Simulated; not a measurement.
# ZnS (Wurtzite-6H) (P6_3mc): a series of runs

Aim: see how the results for ZnS (Wurtzite-6H) move with the level of theory and the settings. Levels: LDA, RPBE+D3(BJ). Tasks: band structure, single point, equation of state.

All numbers are computed with an electronic-structure code; they aren't measurements. Logs are shortened: lines on timing, memory, paths and dates and some standing lists are left out, and cuts for length are marked.

**Experimental background.**

From a printed reference work, monograph, for a bulk crystal of ZnS at 4 K: band gap 3.911 eV (direct).

How close the calculation comes is told below.

**1. Starting point**

The structure is hexagonal, space group P6_3mc (No. 186). Conventional cell: a = 3.812 Å, b = 3.812 Å, c = 18.690 Å, α = 90.00°, β = 90.00°, γ = 120.00°. Zn (site symmetry 3m) is surrounded by 4 S at 2.33 to 2.34 Å. Around Zn (site symmetry 3m) lie 4 S at 2.33 to 2.34 Å. Around Zn (site symmetry 3m) lie 4 S at 2.33 to 2.34 Å. S (site symmetry 3m) has 4 Zn at 2.33 to 2.34 Å as nearest neighbours. S (site symmetry 3m) is surrounded by 4 Zn at 2.33 to 2.34 Å. S (site symmetry 3m) is surrounded by 4 Zn at 2.33 to 2.34 Å.

**2. Band structure, LDA**

Input file input.yaml:

```yaml
crystal:
  lattice:
    - [3.812, 0.0, 0.0]
    - [-1.906, 3.3012888392, 0.0]
    - [0.0, 0.0, 18.68999]
  atoms:
    - { symbol: Zn, position: [0.3333333333, 0.6666666667, 0.83333] }
    - { symbol: Zn, position: [0.6666666667, 0.3333333333, 0.33333] }
    - { symbol: Zn, position: [0.6666666667, 0.3333333333, 0.66667] }
    - { symbol: Zn, position: [0.3333333333, 0.6666666667, 0.16667] }
    - { symbol: Zn, position: [0.0, 0.0, 0.5] }
    - { symbol: Zn, position: [0.0, 0.0, 0.0] }
    - { symbol: S, position: [0.3333333333, 0.6666666667, 0.95833] }
    - { symbol: S, position: [0.6666666667, 0.3333333333, 0.45833] }
    - { symbol: S, position: [0.6666666667, 0.3333333333, 0.79167] }
    - { symbol: S, position: [0.3333333333, 0.6666666667, 0.29167] }
    - { symbol: S, position: [0.0, 0.0, 0.625] }
    - { symbol: S, position: [0.0, 0.0, 0.125] }
hamiltonian:
  xc: lda
  pseudopotentials: { kind: paw }
kpoints:
  mp_grid: { grid: [8, 8, 2] }
  band_path:
    path:
      - [[0.0, 0.0, 0.0], [0.5, 0.0, 0.0], [0.3333333333, 0.3333333333, 0.0], [0.0, 0.0, 0.0], [0.0, 0.0, 0.5], [0.5, 0.0, 0.5], [0.3333333333, 0.3333333333, 0.5], [0.0, 0.0, 0.5]]
      - [[0.5, 0.0, 0.5], [0.5, 0.0, 0.0]]
      - [[0.3333333333, 0.3333333333, 0.0], [0.3333333333, 0.3333333333, 0.5]]
    npoints: 10
scf:
  occupations: { method: fermi_dirac, width: 0.05 }
  n_extra_bands: 30
output:
  forces: true
  stress: true
  eigenvalues: true
  fatbands: true
```

Potentials or basis: built-in PAW.

On the command line:

```
$ dft run input.yaml --threads 2 --pin off --max-ram 5120MiB --backend cpu --events-out ev --progress --plain --runs-dir out
```

Log:

```text
Warning: RAYON_NUM_THREADS=2 ignored (pool sized by the plan → 2); use --threads N
scf.n_extra_bands = 30 over 54 filled bands (N_el = 108.0): the run solves 84 bands
Engine: dft, aarch64-unknown-linux-gnu
Pseudopotentials: kind: paw
Pseudopotential: Zn, paw, valence charge 12, recommended cutoff 420 eV (normal), Zn.paw
Pseudopotential: S, paw, valence charge 6, recommended cutoff 420 eV (normal), S.paw
Functional definition: SPW92
  exchange = slater_x
  correlation = pw_c
Crystal: 12 atoms, lattice volume = 235.204 Å³
Basis set: ecut = 420 eV, 4611 PW (Γ)
Bands: 84, of which v1, the nominal top of the filled ones, is band 54 counted from 1 (53 counted from 0)
Symmetry: 12 space group operations
Space group: P63mc (ITA 186), of the structure as read, at distance tolerance 6.2e-5 Å
k-points: 20 of 128
Non-local potential: Zn, projectors of the file, l = 0: 2, l = 1: 2, l = 2: 3, l = 3: 1
Non-local potential: S, projectors of the file, l = 0: 2, l = 1: 2, l = 2: 2
PAW form: soft (Blöchl's): semilocal exchange-correlation on the pseudo side does not see the compensation charge
PAW frozen core: Zn, regenerated for the run's functional, and the local potential with it (the file was generated under x = pbe(κ = 0.804, μ = 0.2195149727645171), c = pbe(β = 0.06672455060314922))
PAW frozen core: S, regenerated for the run's functional, and the local potential with it (the file was generated under x = pbe(κ = 0.804, μ = 0.2195149727645171), c = pbe(β = 0.06672455060314922))
PAW one-centre angular grid: Zn, 590 points (default); XC on 64 Gauss nodes
PAW one-centre angular grid: S, 110 points (default); XC on 64 Gauss nodes
Initial density: superposition of atomic densities (neutral atoms: chi_scale 0, normalization atom), corrected by the library's trained network
Initial wavefunctions: pseudopotential atomic-orbital guess
Functional: x = slater, c = lda
SCF iter   1: F=—  HF=-24704.497851 eV  |F-HF|=—  |Δ(HF+E_count)|=         —  Δρ=7.17e-3  dr2=1.16e-1  ethr=1.77e-3  ⟨swp⟩=7.6  Hψ=8137  notcnv=0  defer=141
preconditioner: auto → Resta (q_TF=auto, 2.396 Å⁻¹)  ε∞=4.8  [insulator: Δε(μ)=1.839 eV  Ē_g=12.992 eV  σ=0.050 eV  W_gap=1.00  n_scr=68 (ndim 8)  ℏωp=25.2 eV  f_vac=0.030  D(μ)=0.00/eV (n_scr^D=0)  ε∞_Penn≈4.8]
SCF iter   2: F=—  HF=-24704.466710 eV  |F-HF|=—  |Δ(HF+E_count)|=   3.11e-2  Δρ=3.17e-3  dr2=2.61e-2  ethr=1.08e-4  ⟨swp⟩=2.0  Hψ=2916  notcnv=0  defer=287
SCF iter   3: F=—  HF=-24704.461126 eV  |F-HF|=—  |Δ(HF+E_count)|=   5.58e-3  Δρ=2.06e-3  dr2=5.20e-3  ethr=2.42e-5  ⟨swp⟩=2.0  Hψ=2290  notcnv=0  defer=287
SCF iter   4: F=—  HF=-24704.458511 eV  |F-HF|=—  |Δ(HF+E_count)|=   2.62e-3  Δρ=4.68e-4  dr2=3.78e-4  ethr=4.81e-6  ⟨swp⟩=2.0  Hψ=2052  notcnv=0  defer=287
SCF iter   5: F=—  HF=-24704.458478 eV  |F-HF|=—  |Δ(HF+E_count)|=   3.26e-5  Δρ=7.83e-5  dr2=2.41e-5  ethr=3.50e-7  ⟨swp⟩=2.9  Hψ=2294  notcnv=0  defer=287
SCF iter   6: F=—  HF=-24704.458452 eV  |F-HF|=—  |Δ(HF+E_count)|=   2.67e-5  Δρ=3.66e-5  dr2=2.77e-6  ethr=2.23e-8  ⟨swp⟩=2.1  Hψ=2045  notcnv=0  defer=287
SCF iter   7: F=—  HF=-24704.458452 eV  |F-HF|=—  |Δ(HF+E_count)|=   3.26e-7  Δρ=6.87e-6  dr2=1.13e-7  ethr=2.56e-9  ⟨swp⟩=2.8  Hψ=2204  notcnv=0  defer=287
SCF iter   8: F=-24704.458452 eV  HF=-24704.458452 eV  |F-HF|=9.02e-8  |Δ(HF+E_count)|=   1.55e-8  Δρ=5.81e-6  dr2=4.81e-8  ethr=9.26e-11  ⟨swp⟩=11.6  Hψ=9108  notcnv=0
SCF 1 converged in 8 iterations: F = -24704.458452 eV  dr2 = 4.81e-8
NSCF: frozen V_eff on 93 k-points
SCF converged after 8 iterations
Free energy (F): -24704.458452 eV
Harris-Foulkes:  -24704.458452 eV  (|F-HF|=9.02e-8)
Internal energy: -24704.458452 eV  (E = F + TS)
E sigma→0 (E₀):  -24704.458452 eV
Fermi energy:    6.588136 eV
--- Per-component energies (eV) ---
  E_band       = -3.847838
  E_kinetic    = 1432.583401
  E_local      = -12256.147874  (includes V_loc(G=0)·N_el)
  E_nonlocal   = 3878.051232
  E_hartree    = 5106.204166
  E_xc         = -1390.212511
  E_vxc        = -847.131170  (∫ρ·V_xc dr)
  E_paw        = -13951.821914  (= ΣΔE_a)
  E_vpaw       = -2423.612943  (= ΣTr[D̂ρ^β])
  E_aug_tail   = -0.002228  (compensation charges beyond the density's cutoff)
  E_ewald      = -7533.374756
  E_core_change = 10.262033  (= ΣΔE_core)
  E_smearing   = -0.000000  (= −TS)
  E_closure    = -0.000000  (closes the sum)
  Σ components = -24704.458452   (vs F -24704.458452, Δ=0.00e0)
--- Forces (eV/Å), atoms counted from 1 ---
  atom   1  Zn     0.00000000    -0.00000000     0.00233828
  atom   2  Zn    -0.00000000     0.00000000     0.00233828
  atom   3  Zn    -0.00000000    -0.00000000     0.01175167
  atom   4  Zn    -0.00000000     0.00000000     0.01175167
  atom   5  Zn     0.00000000     0.00000000    -0.00738314
  atom   6  Zn     0.00000000    -0.00000000    -0.00738314
  atom   7  S     -0.00000000     0.00000000    -0.02734650
  atom   8  S      0.00000000    -0.00000000    -0.02734650
  atom   9  S      0.00000000     0.00000000    -0.00696529
  atom  10  S      0.00000000    -0.00000000    -0.00696529
  atom  11  S      0.00000000     0.00000000     0.02760802
  atom  12  S     -0.00000000    -0.00000000     0.02760802
  max |Σ_I F_I| component: 6.06e-6 eV/Å
--- Stress (GPa, compression-positive) ---
       -4.128109      -0.000000      -0.000000
        0.000000      -4.128109       0.000000
       -0.000000      -0.000000      -4.068943
  P = ⅓ Tr σ = -4.1084 GPa (-41.084 kbar)
--- Band table (eV; the first three rows and the last of 20) ---
  k-point 0: bands = ["-7.5843", "-7.3778", "-7.3702", "-6.9000", "-6.8921", "-6.6184", "-0.9180", "-0.9153", "-0.9120", "-0.9120", "-0.9080", "-0.8926", "-0.8926", "-0.8739", "-0.8739", "-0.8386", "-0.8386", "-0.8242", "-0.8242", "-0.8090", "-0.8090", "-0.7643", "-0.7564", "-0.4450", "-0.4450", "-0.4411", "-0.4411", "-0.4254", "-0.4254", "-0.4204", "-0.4204", "-0.4021", "-0.4021", "-0.3922", "-0.3922", "-0.2199", "0.1667", "1.5869", "1.5961", "3.8207", "3.8383", "4.7001", "4.7001", "4.8950", "4.8950", "4.9080", "4.9080", "5.3390", "5.3390", "5.3504", "5.3504", "5.5711", "5.5955", "5.5955", "7.5053", "8.5926", "8.6398", "8.7152", "8.7475", "8.8777", "11.6998", "11.7658", "11.7658", "11.7902", "11.8695", "11.9974", "11.9974", "12.2155", "12.2155", "12.3089", "12.3089", "12.5801", "12.5801", "12.7346", "12.7346", "13.1584", "13.2862", "14.3713", "15.9673", "15.9673", "16.3339", "16.3339", "16.7633", "16.9398"]
[... 3 lines left out ...]
```

It took 2.6 min on 2 threads of Arm Neoverse V1, shared host; peak memory 1.1 GiB.

Results:

| Quantity | Value |
| --- | --- |
| Free energy | -24704.4585 eV |
| Pressure | -4.1 GPa |
| Largest force | 0.028 eV/Å |
| Band gap on the k mesh | 1.91 eV, direct |
| Band gap along the path | 1.91 eV, direct |

Forces on the atoms (eV/Å):
```
Zn   0.000  0.000  0.002
Zn   0.000  0.000  0.002
Zn   0.000  0.000  0.012
Zn   0.000  0.000  0.012
Zn   0.000  0.000 -0.007
Zn   0.000  0.000 -0.007
S    0.000  0.000 -0.027
S    0.000  0.000 -0.027
S    0.000  0.000 -0.007
S    0.000  0.000 -0.007
S    0.000  0.000  0.028
S    0.000  0.000  0.028
```

Levels at the corners of the path, in eV from the valence-band top:
| point | band 51 | band 52 | band 53 | band 54 | band 55 | band 56 | band 57 | band 58 |
| --- | --- | --- | --- | --- | --- | --- | --- | --- |
| Γ | -0.25 | -0.02 | 0.00 | 0.00 | 1.91 | 3.00 | 3.04 | 3.12 |
| M | -1.29 | -1.28 | -1.12 | -0.89 | 3.22 | 3.35 | 3.39 | 3.67 |
| K | -1.94 | -1.57 | -1.51 | -1.51 | 4.22 | 4.22 | 4.23 | 5.18 |
| Γ | -0.25 | -0.02 | 0.00 | 0.00 | 1.91 | 3.00 | 3.04 | 3.12 |
| A | -0.07 | -0.07 | -0.07 | -0.07 | 2.42 | 2.42 | 3.05 | 3.05 |
| L | -1.24 | -1.24 | -1.00 | -1.00 | 3.15 | 3.15 | 3.65 | 3.65 |
| H | -1.73 | -1.73 | -1.58 | -1.58 | 4.48 | 4.48 | 4.57 | 4.57 |
| A | -0.07 | -0.07 | -0.07 | -0.07 | 2.42 | 2.42 | 3.05 | 3.05 |
| L | -1.24 | -1.24 | -1.00 | -1.00 | 3.15 | 3.15 | 3.65 | 3.65 |
| M | -1.29 | -1.28 | -1.12 | -0.89 | 3.22 | 3.35 | 3.39 | 3.67 |
| K | -1.94 | -1.57 | -1.51 | -1.51 | 4.22 | 4.22 | 4.23 | 5.18 |
| H | -1.73 | -1.73 | -1.58 | -1.58 | 4.48 | 4.48 | 4.57 | 4.57 |

Caveat: the cell's inner coordinates are idealised or old, which leaves forces on the atoms; the PAW data sets come from PBE, with cores solved anew for the run's functional, which leaves a small shift of forces and pressure.

**3. Single point, RPBE+D3(BJ), 18.42 Å³/atom (volume scaled by 0.94)**

input.yaml, as its differences from that of step 2:

```diff
@@ -2,5 +2,5 @@
   lattice:
-    - [3.812, 0.0, 0.0]
-    - [-1.906, 3.3012888392, 0.0]
-    - [0.0, 0.0, 18.68999]
+    - [3.7341822464, 0.0, 0.0]
+    - [-1.8670911232, 3.2338966877, 0.0]
+    - [0.0, 0.0, 18.308454576]
   atoms:
@@ -19,15 +19,9 @@
 hamiltonian:
-  xc: lda
+  xc: rpbe
   pseudopotentials: { kind: paw }
+  dispersion: d3bj
 kpoints:
   mp_grid: { grid: [8, 8, 2] }
-  band_path:
-    path:
-      - [[0.0, 0.0, 0.0], [0.5, 0.0, 0.0], [0.3333333333, 0.3333333333, 0.0], [0.0, 0.0, 0.0], [0.0, 0.0, 0.5], [0.5, 0.0, 0.5], [0.3333333333, 0.3333333333, 0.5], [0.0, 0.0, 0.5]]
-      - [[0.5, 0.0, 0.5], [0.5, 0.0, 0.0]]
-      - [[0.3333333333, 0.3333333333, 0.0], [0.3333333333, 0.3333333333, 0.5]]
-    npoints: 10
 scf:
   occupations: { method: fermi_dirac, width: 0.05 }
-  n_extra_bands: 30
 output:
@@ -36,2 +30 @@
   eigenvalues: true
-  fatbands: true
```

Potentials or basis: built-in PAW.

On the command line:

```
$ dft run input.yaml --threads 2 --pin off --max-ram 5120MiB --backend cpu --events-out ev --progress --plain --runs-dir out
```

It took 15 s on 2 threads of Arm Neoverse V1, shared host; peak memory 0.55 GiB.

It converged, with:

| Quantity | Value |
| --- | --- |
| Free energy | -25403.3195 eV |
| Pressure | -1.3 GPa |
| Largest force | 0.022 eV/Å |
| Band gap on the k mesh | 2.61 eV, direct |

Caveat: the cell's inner coordinates are idealised or old, which leaves forces on the atoms; the PAW data sets come from PBE, with cores solved anew for the run's functional, which leaves a small shift of forces and pressure.

**4. Single point, RPBE+D3(BJ), 18.82 Å³/atom (volume scaled by 0.96)**

input.yaml, as its differences from that of step 3:

```diff
@@ -2,5 +2,5 @@
   lattice:
-    - [3.7341822464, 0.0, 0.0]
-    - [-1.8670911232, 3.2338966877, 0.0]
-    - [0.0, 0.0, 18.308454576]
+    - [3.7604801709, 0.0, 0.0]
+    - [-1.8802400855, 3.2566713584, 0.0]
+    - [0.0, 0.0, 18.4373916028]
   atoms:
@@ -30 +30,5 @@
   eigenvalues: true
+  write_density: true
+  write_potential: true
+  elf: true
+  volumetric_format: npy
```

On the command line:

```
$ dft run input.yaml --threads 2 --pin off --max-ram 5120MiB --backend cpu --events-out ev --progress --plain --runs-dir out
```

It took 21 s on 2 threads of Arm Neoverse V1, shared host; peak memory 0.58 GiB.

The run converged. Its results:

* Free energy: -25403.2564 eV
* Pressure: -2.9 GPa
* Largest force: 0.022 eV/Å
* Band gap on the k mesh: 2.51 eV, direct

Caveat: the cell's inner coordinates are idealised or old, which leaves forces on the atoms; the PAW data sets come from PBE, with cores solved anew for the run's functional, which leaves a small shift of forces and pressure.

**5. Single point, RPBE+D3(BJ), 19.21 Å³/atom (volume scaled by 0.98)**

input.yaml, as its differences from that of step 4:

```diff
@@ -2,5 +2,5 @@
   lattice:
-    - [3.7604801709, 0.0, 0.0]
-    - [-1.8802400855, 3.2566713584, 0.0]
-    - [0.0, 0.0, 18.4373916028]
+    - [3.7864153365, 0.0, 0.0]
+    - [-1.8932076683, 3.2791318707, 0.0]
+    - [0.0, 0.0, 18.5645500459]
   atoms:
@@ -30,5 +30 @@
   eigenvalues: true
-  write_density: true
-  write_potential: true
-  elf: true
-  volumetric_format: npy
```

On the command line:

```
$ dft run input.yaml --threads 2 --pin off --max-ram 5120MiB --backend cpu --events-out ev --progress --plain --runs-dir out
```

It took 16 s on 2 threads of Arm Neoverse V1, shared host; peak memory 0.57 GiB.

It converged, with:

```
Free energy            : -25403.1492 eV
Pressure               : -4.3 GPa
Largest force          : 0.023 eV/Å
Band gap on the k mesh : 2.42 eV, direct
```

Caveat: the cell's inner coordinates are idealised or old, which leaves forces on the atoms; the PAW data sets come from PBE, with cores solved anew for the run's functional, which leaves a small shift of forces and pressure.

**6. Single point, RPBE+D3(BJ), 19.60 Å³/atom**

input.yaml, as its differences from that of step 5:

```diff
@@ -2,5 +2,5 @@
   lattice:
-    - [3.7864153365, 0.0, 0.0]
-    - [-1.8932076683, 3.2791318707, 0.0]
-    - [0.0, 0.0, 18.5645500459]
+    - [3.812, 0.0, 0.0]
+    - [-1.906, 3.3012888392, 0.0]
+    - [0.0, 0.0, 18.68999]
   atoms:
```

Potentials or basis: built-in PAW.

On the command line:

```
$ dft run input.yaml --threads 2 --pin off --max-ram 5120MiB --backend cpu --events-out ev --progress --plain --runs-dir out
```

It took 16 s on 2 threads of Arm Neoverse V1, shared host; peak memory 0.58 GiB.

Results (log left out):

| Item | Value |
| --- | --- |
| Free energy | -25403.0027 eV |
| Pressure | -5.6 GPa |
| Largest force | 0.023 eV/Å |
| Band gap on the k mesh | 2.33 eV, direct |

Caveat: the cell's inner coordinates are idealised or old, which leaves forces on the atoms; the PAW data sets come from PBE, with cores solved anew for the run's functional, which leaves a small shift of forces and pressure.

**7. Single point, RPBE+D3(BJ), 19.99 Å³/atom (volume scaled by 1.02)**

input.yaml, as its differences from that of step 6:

```diff
@@ -2,5 +2,5 @@
   lattice:
-    - [3.812, 0.0, 0.0]
-    - [-1.906, 3.3012888392, 0.0]
-    - [0.0, 0.0, 18.68999]
+    - [3.8372457688, 0.0, 0.0]
+    - [-1.9186228844, 3.3231523164, 0.0]
+    - [0.0, 0.0, 18.8137683755]
   atoms:
```

On the command line:

```
$ dft run input.yaml --threads 2 --pin off --max-ram 5120MiB --backend cpu --events-out ev --progress --plain --runs-dir out
```

Wall time 16 s (2 threads of Arm Neoverse V1, shared host); peak memory 0.58 GiB.

The run converged. Its results:

| Item | Value |
| --- | --- |
| Free energy | -25402.8212 eV |
| Pressure | -6.7 GPa |
| Largest force | 0.023 eV/Å |
| Band gap on the k mesh | 2.25 eV, direct |

Caveat: the cell's inner coordinates are idealised or old, which leaves forces on the atoms; the PAW data sets come from PBE, with cores solved anew for the run's functional, which leaves a small shift of forces and pressure.

**8. Single point, RPBE+D3(BJ), 20.38 Å³/atom (volume scaled by 1.04)**

input.yaml, as its differences from that of step 7:

```diff
@@ -2,5 +2,5 @@
   lattice:
-    - [3.8372457688, 0.0, 0.0]
-    - [-1.9186228844, 3.3231523164, 0.0]
-    - [0.0, 0.0, 18.8137683755]
+    - [3.8621636474, 0.0, 0.0]
+    - [-1.9310818237, 3.3447318322, 0.0]
+    - [0.0, 0.0, 18.9359391258]
   atoms:
@@ -30 +30,5 @@
   eigenvalues: true
+  write_density: true
+  write_potential: true
+  elf: true
+  volumetric_format: npy
```

On the command line:

```
$ dft run input.yaml --threads 2 --pin off --max-ram 5120MiB --backend cpu --events-out ev --progress --plain --runs-dir out
```

It took 21 s on 2 threads of Arm Neoverse V1, shared host; peak memory 0.61 GiB.

The run converged. Its results:

```
Free energy            : -25402.6083 eV
Pressure               : -7.7 GPa
Largest force          : 0.023 eV/Å
Band gap on the k mesh : 2.16 eV, direct
```

Caveat: the cell's inner coordinates are idealised or old, which leaves forces on the atoms; the PAW data sets come from PBE, with cores solved anew for the run's functional, which leaves a small shift of forces and pressure.

**9. Single point, RPBE+D3(BJ), 20.78 Å³/atom (volume scaled by 1.06)**

input.yaml, as its differences from that of step 8:

```diff
@@ -2,5 +2,5 @@
   lattice:
-    - [3.8621636474, 0.0, 0.0]
-    - [-1.9310818237, 3.3447318322, 0.0]
-    - [0.0, 0.0, 18.9359391258]
+    - [3.8867640791, 0.0, 0.0]
+    - [-1.9433820395, 3.366036431, 0.0]
+    - [0.0, 0.0, 19.0565534549]
   atoms:
@@ -30,5 +30 @@
   eigenvalues: true
-  write_density: true
-  write_potential: true
-  elf: true
-  volumetric_format: npy
```

Potentials or basis: built-in PAW.

On the command line:

```
$ dft run input.yaml --threads 2 --pin off --max-ram 5120MiB --backend cpu --events-out ev --progress --plain --runs-dir out
```

Run time: 15 s. Hardware: 2 threads of Arm Neoverse V1, shared host; peak memory 0.59 GiB.

It converged, with:

```
Free energy            : -25402.3675 eV
Pressure               : -8.6 GPa
Largest force          : 0.023 eV/Å
Band gap on the k mesh : 2.08 eV, direct
```

Caveat: the cell's inner coordinates are idealised or old, which leaves forces on the atoms; the PAW data sets come from PBE, with cores solved anew for the run's functional, which leaves a small shift of forces and pressure.

**10. Equation of state, RPBE+D3(BJ)**

No new run: the results of the series are fitted here.

Results:

```yaml
Equilibrium_volume: "18.12 Å³/atom (rough: see the caveat)"
Bulk_modulus_at_fixed_shape_and_positions: 85 GPa (rough)
```

Energy against volume, from the lowest point:
| volume (Å³/atom) | energy (meV/atom) |
| --- | --- |
| 18.424 | 0.00 |
| 18.816 | 5.26 |
| 19.208 | 14.19 |
| 19.600 | 26.40 |
| 19.992 | 41.53 |
| 20.384 | 59.27 |
| 20.776 | 79.33 |

Caveat: the potentials were made for another functional, which shifts forces and pressure; the minimum lies near or beyond the end of the volumes run; the cell was scaled at fixed shape and fractional positions, which overstates the stiffness of a crystal with free parameters, most of all of layers and chains; the cell's inner coordinates are idealised or old, which leaves forces on the atoms.

**11. Against experiment**

Step 2. A measured gap of ZnS is 3.911 eV (direct; 4 K; a printed reference work, monograph); the calculated 1.91 eV misses it by -2.00 eV. So large a miss can be the level of theory's own, or it may mean another phase, state or a wrong row. The value is that of LDA, without temperature or zero-point motion. Semilocal functionals fall short of measured gaps as a rule.
